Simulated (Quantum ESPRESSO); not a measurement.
# LaN (P4/nmm) in Quantum ESPRESSO: further runs

One crystal, LaN, is run at these levels: LDA; tasks: single point, equation of state.

Everything below comes from runs of Quantum ESPRESSO 7.5. Logs are shortened: lines on timing, memory, paths and dates and some standing lists are left out, and cuts for length are marked.

## Step 1: Starting point

The structure is tetragonal, space group P4/nmm (No. 129). The conventional cell has a = 4.458 Å, b = 4.458 Å, c = 3.756 Å, α = 90.00°, β = 90.00°, γ = 90.00°. Around La (site symmetry 4mm) lie 4 N at 2.44 Å. Around N (site symmetry -4m2) lie 4 La at 2.44 Å.

The cell comes from a database or a generator and needn't be the stable form of this composition.

## Step 2: Single point, LDA, 17.55 Å³/atom

pw.in

```
&CONTROL
  calculation = 'scf'
  prefix = 'pwscf'
  outdir = './tmp'
  pseudo_dir = './pseudo'
  tprnfor = .true.
  tstress = .true.
  disk_io = 'nowf'
/
&SYSTEM
  ibrav = 0
  nat = 4
  ntyp = 2
  ecutwfc = 45
  ecutrho = 360
  nbnd = 24
  occupations = 'smearing'
  smearing = 'fd'
  degauss = 0.00367493
/
&ELECTRONS
  conv_thr = 8d-10
  electron_maxstep = 120
  mixing_beta = 0.5
/
ATOMIC_SPECIES
La   138.9055 la_lda_v1.uspp.F.UPF
N     14.0070 n_lda_v1.2.uspp.F.UPF
CELL_PARAMETERS angstrom
   4.3674699719    0.0000000000    0.0000000000
   0.0000000000    4.3674699719    0.0000000000
   0.0000000000    0.0000000000    3.6794321992
ATOMIC_POSITIONS crystal
La     0.0000000000    0.5000000000    0.7385100000
La     0.5000000000    0.0000000000    0.2614900000
N      0.0000000000    0.0000000000    0.0000000000
N      0.5000000000    0.5000000000    0.0000000000
K_POINTS automatic
6 6 7 0 0 0
```

Potentials or basis: GBRV 1.5 LDA.

Run with:

```
> OMP_NUM_THREADS=1 mpirun -n 2 pw.x -nk 2 -in pw.in > pw.out
```

pw.out:

```text
This program is part of the open-source Quantum ESPRESSO suite
     for quantum simulation of materials; please cite
[... 13 lines left out ...]
     --------------------
     sticks:   dense  smooth     PW     G-vecs:    dense   smooth      PW
     Sum        1941     973    293                54557    19209    3181

     Using Slab Decomposition

     bravais-lattice index     =            0
     lattice parameter (alat)  =       8.2533  a.u.
     unit-cell volume          =     473.6279 (a.u.)^3
     number of atoms/cell      =            4
     number of atomic types    =            2
     number of electrons       =        32.00
     number of Kohn-Sham states=           24
     kinetic-energy cutoff     =      45.0000  Ry
     charge density cutoff     =     360.0000  Ry
     scf convergence threshold =      8.0E-10
     mixing beta               =       0.5000
     number of iterations used =            8  plain     mixing
     Exchange-correlation= SLA  PZ   NOGX NOGC
                           (   1   1   0   0   0   0   0)

     celldm(1)=   8.253322  celldm(2)=   0.000000  celldm(3)=   0.000000
     celldm(4)=   0.000000  celldm(5)=   0.000000  celldm(6)=   0.000000

     crystal axes: (cart. coord. in units of alat)
               a(1) = (   1.000000   0.000000   0.000000 )
               a(2) = (   0.000000   1.000000   0.000000 )
               a(3) = (   0.000000   0.000000   0.842463 )

     reciprocal axes: (cart. coord. in units 2 pi/alat)
               b(1) = (  1.000000  0.000000  0.000000 )
               b(2) = (  0.000000  1.000000  0.000000 )
               b(3) = (  0.000000  0.000000  1.186996 )

     PseudoPot. # 1 for La read from file:
     la_lda_v1.uspp.F.UPF
     Pseudo is Ultrasoft + core correction, Zval = 11.0
     Generated by new atomic code, or converted to UPF format
     Using radial grid of  995 points,  8 beta functions with:
                l(1) =   0
                l(2) =   0
                l(3) =   1
                l(4) =   1
                l(5) =   2
                l(6) =   2
                l(7) =   3
                l(8) =   3
     Q(r) pseudized with  8 coefficients,  rinner =    1.700   1.700   1.700
                                                       1.700   1.700   1.700
                                                       1.700

     PseudoPot. # 2 for N  read from file:
     n_lda_v1.2.uspp.F.UPF
     Pseudo is Ultrasoft + core correction, Zval =  5.0
     Generated by new atomic code, or converted to UPF format
     Using radial grid of  729 points,  4 beta functions with:
                l(1) =   0
                l(2) =   0
                l(3) =   1
                l(4) =   1
     Q(r) pseudized with  8 coefficients,  rinner =    0.900   0.900   0.900

     atomic species   valence    mass     pseudopotential
     La               11.00   138.90550     La( 1.00)
     N                 5.00    14.00700     N ( 1.00)

     16 Sym. Ops., with inversion, found ( 8 have fractional translation)

   Cartesian axes

     site n.     atom                  positions (alat units)
         1        La     tau(   1) = (   0.0000000   0.5000000   0.6221674  )
         2        La     tau(   2) = (   0.5000000   0.0000000   0.2202957  )
         3        N      tau(   3) = (   0.0000000   0.0000000   0.0000000  )
         4        N      tau(   4) = (   0.5000000   0.5000000   0.0000000  )

     number of k points=    40  Fermi-Dirac smearing, width (Ry)=  0.0037
                       cart. coord. in units 2pi/alat
        k(    1) = (   0.0000000   0.0000000   0.0000000), wk =   0.0079365
        k(    2) = (   0.0000000   0.0000000   0.1695708), wk =   0.0158730
        k(    3) = (   0.0000000   0.0000000   0.3391416), wk =   0.0158730
        k(    4) = (   0.0000000   0.0000000   0.5087124), wk =   0.0158730
        k(    5) = (   0.0000000   0.1666667   0.0000000), wk =   0.0317460
        k(    6) = (   0.0000000   0.1666667   0.1695708), wk =   0.0634921
[... 32 lines left out ...]
        k(   39) = (  -0.5000000  -0.5000000   0.3391416), wk =   0.0158730
        k(   40) = (  -0.5000000  -0.5000000   0.5087124), wk =   0.0158730

     Dense  grid:    54557 G-vectors     FFT dimensions: (  50,  50,  45)

     Smooth grid:    19209 G-vectors     FFT dimensions: (  36,  36,  30)

     Check: negative core charge=   -0.000001

     Initial potential from superposition of free atoms

     starting charge      31.9427, renormalised to      32.0000

     negative rho (up, down):  1.639E-01 0.000E+00
     Starting wfcs are   48 randomized atomic wfcs

     Self-consistent Calculation

     iteration #  1     ecut=    45.00 Ry     beta= 0.50
     Davidson diagonalization with overlap
     ethr =  1.00E-02,  avg # of iterations =  2.0

     negative rho (up, down):  1.567E-01 0.000E+00

     total energy              =    -244.25567401 Ry
     estimated scf accuracy    <       1.95933019 Ry

[... 77 lines left out ...]
     estimated scf accuracy    <          6.3E-09 Ry

     iteration # 15     ecut=    45.00 Ry     beta= 0.50
     Davidson diagonalization with overlap
     ethr =  1.96E-11,  avg # of iterations =  1.0

     negative rho (up, down):  1.046E-01 0.000E+00

     total energy              =    -245.11171826 Ry
     estimated scf accuracy    <          4.4E-09 Ry

     iteration # 16     ecut=    45.00 Ry     beta= 0.50
     Davidson diagonalization with overlap
     ethr =  1.37E-11,  avg # of iterations =  2.0

     negative rho (up, down):  1.046E-01 0.000E+00

     End of self-consistent calculation

          k = 0.0000 0.0000 0.0000 (  2423 PWs)   bands (ev):

   -18.6896 -18.1767  -3.0370  -3.0370  -2.8127  -1.5966  -1.5966  -1.4169
     0.3446   1.3767   9.4281  11.3467  11.4056  11.4056  12.3052  12.3052
    14.1864  14.4883  15.3288  16.1801  16.2910  16.2911  16.4166  16.4428

          k = 0.0000 0.0000 0.1696 (  2419 PWs)   bands (ev):

   -18.6496 -18.1852  -2.9873  -2.9541  -2.9541  -1.7070  -1.6482  -1.6482
     0.3882   1.5791   9.5927  10.8639  11.1571  11.1571  12.1475  12.1475
    14.3236  14.7475  15.7640  16.0887  16.3672  16.3674  16.3823  16.5644

          k = 0.0000 0.0000 0.3391 (  2415 PWs)   bands (ev):

   -18.5441 -18.2192  -3.3422  -2.7250  -2.7250  -2.2679  -1.8078  -1.8078
     0.4903   1.9495   9.7239  10.0322  10.7699  10.7699  11.6737  11.6737
    14.7072  15.3788  16.1694  16.3687  16.5925  16.5926  16.6159  16.7922

          k = 0.0000 0.0000 0.5087 (  2414 PWs)   bands (ev):

   -18.4113 -18.2942  -3.5945  -2.6656  -2.4065  -2.4065  -2.0717  -2.0717
     0.5764   2.2013   9.4930   9.6362  10.6041  10.6041  11.2023  11.2023
    15.2368  15.7947  16.1791  16.6060  16.6310  16.7830  16.7832  17.0000

          k = 0.0000 0.1667 0.0000 (  2425 PWs)   bands (ev):

   -18.6521 -18.2071  -3.2352  -2.9490  -2.8500  -1.8981  -1.7024  -1.4852
     0.8018   1.8304   9.6420  11.0419  11.2744  11.4305  12.0652  12.1354
    14.5748  14.8302  15.3361  15.7526  15.8170  16.3078  16.3086  16.5486
[... 165 lines left out ...]
   -18.3999 -18.3999  -4.3284  -4.3284  -1.9067  -1.9067  -1.6008  -1.6008
     3.0311   3.0311   9.7677   9.7677  10.9316  10.9316  11.8356  11.8356
    14.5357  14.5357  15.3334  15.3334  16.4333  16.4333  16.6347  16.6348

          k = 0.3333-0.5000 0.1696 (  2426 PWs)   bands (ev):

   -18.3830 -18.3830  -4.2359  -4.2359  -2.1540  -2.1540  -1.6443  -1.6443
     3.0130   3.0130   9.9912   9.9912  10.8611  10.8611  11.8443  11.8443
    14.7992  14.7992  15.5252  15.5252  16.3809  16.3809  16.6274  16.6277

          k = 0.3333-0.5000 0.3391 (  2416 PWs)   bands (ev):

   -18.3448 -18.3448  -4.0014  -4.0014  -2.5734  -2.5734  -1.8830  -1.8830
     2.9816   2.9816  10.2475  10.2475  10.9233  10.9233  11.8190  11.8190
    15.3560  15.3560  15.8367  15.8367  16.3377  16.3378  16.6171  16.6172

          k = 0.3333-0.5000 0.5087 (  2412 PWs)   bands (ev):

   -18.3137 -18.3137  -3.7875  -3.7875  -2.7883  -2.7883  -2.2043  -2.2043
     2.9654   2.9654  10.2651  10.2651  11.1178  11.1178  11.7652  11.7652
    15.6172  15.6172  15.8718  15.8718  16.4988  16.4989  16.5656  16.5656

          k =-0.5000-0.5000 0.0000 (  2408 PWs)   bands (ev):

   -18.3934 -18.3934  -4.5173  -4.5173  -1.8855  -1.8855  -1.4687  -1.4687
     3.2386   3.2386   9.4647   9.4647  11.0359  11.0359  11.9648  11.9648
    14.3879  14.3879  15.0741  15.0741  16.4402  16.4403  16.7367  16.7367

          k =-0.5000-0.5000 0.1696 (  2416 PWs)   bands (ev):

   -18.3768 -18.3768  -4.4063  -4.4063  -2.0893  -2.0893  -1.6117  -1.6117
     3.2380   3.2380   9.7784   9.7784  11.0689  11.0689  11.8009  11.8009
    14.6990  14.6990  15.3281  15.3281  16.3987  16.3987  16.6359  16.6360

          k =-0.5000-0.5000 0.3391 (  2416 PWs)   bands (ev):

   -18.3390 -18.3390  -4.1022  -4.1022  -2.5134  -2.5134  -1.9913  -1.9913
     3.2432   3.2432  10.4147  10.4147  11.1454  11.1454  11.5447  11.5447
    15.3744  15.3744  15.5826  15.5826  16.3702  16.3702  16.6097  16.6105

          k =-0.5000-0.5000 0.5087 (  2412 PWs)   bands (ev):

   -18.3083 -18.3083  -3.7413  -3.7413  -2.8260  -2.8260  -2.4157  -2.4157
     3.2537   3.2537  10.8682  10.8682  11.2088  11.2088  11.4068  11.4068
    15.5424  15.5424  15.6295  15.6295  16.4824  16.4824  16.5410  16.5410

     the Fermi energy is    13.4266 ev

!    total energy              =    -245.11171826 Ry
     estimated scf accuracy    <          4.9E-10 Ry
     smearing contrib. (-TS)   =      -0.00000000 Ry
     internal energy E=F+TS    =    -245.11171825 Ry

     The total energy is F=E-TS. E is the sum of the following terms:
     one-electron contribution =       1.99182402 Ry
     hartree contribution      =      19.90741084 Ry
     xc contribution           =    -108.86111517 Ry
     ewald contribution        =    -158.14983795 Ry

     convergence has been achieved in  16 iterations

     negative rho (up, down):  1.046E-01 0.000E+00

     Forces acting on atoms (cartesian axes, Ry/au):

     atom    1 type  1   force =     0.00000000    0.00000000   -0.02157191
     atom    2 type  1   force =     0.00000000    0.00000000    0.02157191
     atom    3 type  2   force =     0.00000000    0.00000000    0.00000000
     atom    4 type  2   force =     0.00000000    0.00000000    0.00000000

     Total force =     0.030507     Total SCF correction =     0.000016

     Computing stress (Cartesian axis) and pressure

     negative rho (up, down):  1.046E-01 0.000E+00
          total   stress  (Ry/bohr**3)                   (kbar)     P=        7.59
   0.00007566   0.00000000   0.00000000           11.13        0.00        0.00
   0.00000000   0.00007566   0.00000000            0.00       11.13        0.00
   0.00000000   0.00000000   0.00000352            0.00        0.00        0.52

=------------------------------------------------------------------------------=
   JOB DONE.
=------------------------------------------------------------------------------=
```

Run time: 76 s. Hardware: 2 MPI ranks of AMD EPYC 7R43 (Zen 3), shared host; peak memory 0.72 GiB.

Results:

```
Free energy            : -3334.9148 eV
Pressure               : 0.8 GPa
Largest force          : 0.555 eV/Å
Band gap on the k mesh : 1.59 eV, indirect (least direct gap 1.88 eV)
```

Caveat: spin-orbit coupling is left out, which moves the levels of the heavy elements; an odd mesh through Γ misses points on the zone boundary, where band edges often lie.

## Step 3: Single point, LDA, 17.92 Å³/atom

Changes to pw.in since step 2:

```diff
@@ -29,5 +29,5 @@
 CELL_PARAMETERS angstrom
-   4.3674699719    0.0000000000    0.0000000000
-   0.0000000000    4.3674699719    0.0000000000
-   0.0000000000    0.0000000000    3.6794321992
+   4.3982278161    0.0000000000    0.0000000000
+   0.0000000000    4.3982278161    0.0000000000
+   0.0000000000    0.0000000000    3.7053445473
 ATOMIC_POSITIONS crystal
```

Potentials or basis: GBRV 1.5 LDA.

Run with:

```
> OMP_NUM_THREADS=1 mpirun -n 2 pw.x -nk 2 -in pw.in > pw.out
```

Wall time 64 s (2 MPI ranks of AMD EPYC 7R43 (Zen 3), shared host); peak memory 0.68 GiB.

Results (log left out):

- Free energy: -3334.9101 eV
- Pressure: -1.8 GPa
- Largest force: 0.276 eV/Å
- Band gap on the k mesh: 1.59 eV, indirect (least direct gap 1.88 eV)

Caveat: spin-orbit coupling is left out, which moves the levels of the heavy elements; an odd mesh through Γ misses points on the zone boundary, where band edges often lie.

## Step 4: Single point, LDA, 18.29 Å³/atom

Changes to pw.in since step 3:

```diff
@@ -29,5 +29,5 @@
 CELL_PARAMETERS angstrom
-   4.3982278161    0.0000000000    0.0000000000
-   0.0000000000    4.3982278161    0.0000000000
-   0.0000000000    0.0000000000    3.7053445473
+   4.4285613803    0.0000000000    0.0000000000
+   0.0000000000    4.4285613803    0.0000000000
+   0.0000000000    0.0000000000    3.7308994552
 ATOMIC_POSITIONS crystal
```

Run with:

```
> OMP_NUM_THREADS=1 mpirun -n 2 pw.x -nk 2 -in pw.in > pw.out
```

It took 73 s on 2 MPI ranks of AMD EPYC 7R43 (Zen 3), shared host; peak memory 0.7 GiB.

It converged, with:

```
Free energy            : -3334.8823 eV
Pressure               : -4.2 GPa
Largest force          : 0.018 eV/Å
Band gap on the k mesh : 1.59 eV, indirect (least direct gap 1.87 eV)
```

Caveat: spin-orbit coupling is left out, which moves the levels of the heavy elements; an odd mesh through Γ misses points on the zone boundary, where band edges often lie.

## Step 5: Single point, LDA, 18.67 Å³/atom

Changes to pw.in since step 4:

```diff
@@ -29,5 +29,5 @@
 CELL_PARAMETERS angstrom
-   4.4285613803    0.0000000000    0.0000000000
-   0.0000000000    4.4285613803    0.0000000000
-   0.0000000000    0.0000000000    3.7308994552
+   4.4584850000    0.0000000000    0.0000000000
+   0.0000000000    4.4584850000    0.0000000000
+   0.0000000000    0.0000000000    3.7561090000
 ATOMIC_POSITIONS crystal
```

Run with:

```
> OMP_NUM_THREADS=1 mpirun -n 2 pw.x -nk 2 -in pw.in > pw.out
```

Run time: 69 s. Hardware: 2 MPI ranks of AMD EPYC 7R43 (Zen 3), shared host; peak memory 0.74 GiB.

It converged, with:

```
Free energy            : -3334.8341 eV
Pressure               : -6.3 GPa
Largest force          : 0.222 eV/Å
Band gap on the k mesh : 1.60 eV, indirect (least direct gap 1.86 eV)
```

Caveat: spin-orbit coupling is left out, which moves the levels of the heavy elements; an odd mesh through Γ misses points on the zone boundary, where band edges often lie.

## Step 6: Single point, LDA, 19.04 Å³/atom

Changes to pw.in since step 5:

```diff
@@ -29,5 +29,5 @@
 CELL_PARAMETERS angstrom
-   4.4584850000    0.0000000000    0.0000000000
-   0.0000000000    4.4584850000    0.0000000000
-   0.0000000000    0.0000000000    3.7561090000
+   4.4880122512    0.0000000000    0.0000000000
+   0.0000000000    4.4880122512    0.0000000000
+   0.0000000000    0.0000000000    3.7809846190
 ATOMIC_POSITIONS crystal
```

Potentials or basis: GBRV 1.5 LDA.

Run with:

```
> OMP_NUM_THREADS=1 mpirun -n 2 pw.x -nk 2 -in pw.in > pw.out
```

It took 78 s on 2 MPI ranks of AMD EPYC 7R43 (Zen 3), shared host; peak memory 0.72 GiB.

The run converged. Its results:

```yaml
Free_energy: -3334.7671 eV
Pressure: -8.2 GPa
Largest_force: 0.443 eV/Å
Band_gap_on_the_k_mesh: 1.55 eV, indirect (least direct gap 1.81 eV)
```

Caveat: spin-orbit coupling is left out, which moves the levels of the heavy elements; an odd mesh through Γ misses points on the zone boundary, where band edges often lie.

## Step 7: Single point, LDA, 19.41 Å³/atom

Changes to pw.in since step 6:

```diff
@@ -29,5 +29,5 @@
 CELL_PARAMETERS angstrom
-   4.4880122512    0.0000000000    0.0000000000
-   0.0000000000    4.4880122512    0.0000000000
-   0.0000000000    0.0000000000    3.7809846190
+   4.5171560045    0.0000000000    0.0000000000
+   0.0000000000    4.5171560045    0.0000000000
+   0.0000000000    0.0000000000    3.8055371551
 ATOMIC_POSITIONS crystal
```

Run with:

```
> OMP_NUM_THREADS=1 mpirun -n 2 pw.x -nk 2 -in pw.in > pw.out
```

Wall time 82 s (2 MPI ranks of AMD EPYC 7R43 (Zen 3), shared host); peak memory 0.74 GiB.

The run converged. Its results:

| Property | Result |
| --- | --- |
| Free energy | -3334.6836 eV |
| Pressure | -9.8 GPa |
| Largest force | 0.648 eV/Å |
| Band gap on the k mesh | 1.47 eV, indirect (least direct gap 1.72 eV) |

Caveat: spin-orbit coupling is left out, which moves the levels of the heavy elements; an odd mesh through Γ misses points on the zone boundary, where band edges often lie.

## Step 8: Single point, LDA, 19.79 Å³/atom

Changes to pw.in since step 7:

```diff
@@ -29,5 +29,5 @@
 CELL_PARAMETERS angstrom
-   4.5171560045    0.0000000000    0.0000000000
-   0.0000000000    4.5171560045    0.0000000000
-   0.0000000000    0.0000000000    3.8055371551
+   4.5459284746    0.0000000000    0.0000000000
+   0.0000000000    4.5459284746    0.0000000000
+   0.0000000000    0.0000000000    3.8297768988
 ATOMIC_POSITIONS crystal
```

Run with:

```
> OMP_NUM_THREADS=1 mpirun -n 2 pw.x -nk 2 -in pw.in > pw.out
```

Run time: 83 s. Hardware: 2 MPI ranks of AMD EPYC 7R43 (Zen 3), shared host; peak memory 0.76 GiB.

It converged, with:

| Property | Result |
| --- | --- |
| Free energy | -3334.5850 eV |
| Pressure | -11.4 GPa |
| Largest force | 0.839 eV/Å |
| Band gap on the k mesh | 1.39 eV, indirect (least direct gap 1.64 eV) |

Caveat: spin-orbit coupling is left out, which moves the levels of the heavy elements; an odd mesh through Γ misses points on the zone boundary, where band edges often lie.

## Step 9: Equation of state, LDA

Potentials or basis: GBRV 1.5 LDA.

No new run: the results of the series are fitted here.

What came out:

- Equilibrium volume: 17.66 Å³/atom
- Bulk modulus at fixed shape and positions: 125 GPa
- Pressure derivative of the bulk modulus: 4.1

Energy against volume, from the lowest point:
```
volume (Å³/atom)  energy (meV/atom)
          17.546               0.00
          17.919               1.19
          18.293               8.12
          18.666              20.19
          19.039              36.92
          19.413              57.81
          19.786              82.45
```

Caveat: the cell was scaled at fixed shape and fractional positions, which overstates the stiffness of a crystal with free parameters, most of all of layers and chains.

## Step 10: The reference run

An earlier run on the cell as given: functional PBE; potentials or basis SSSP 1.3 efficiency PBE; cutoff 816 eV; density cutoff 6531 eV; k mesh 6 × 6 × 7; occupations fermi-dirac, width 0.05 eV; no spin polarisation.

- Pressure: 0.3 GPa
- Largest force: 0.011 eV/Å
- Band gap on the k mesh: 1.68 eV, indirect (least direct gap 1.95 eV)
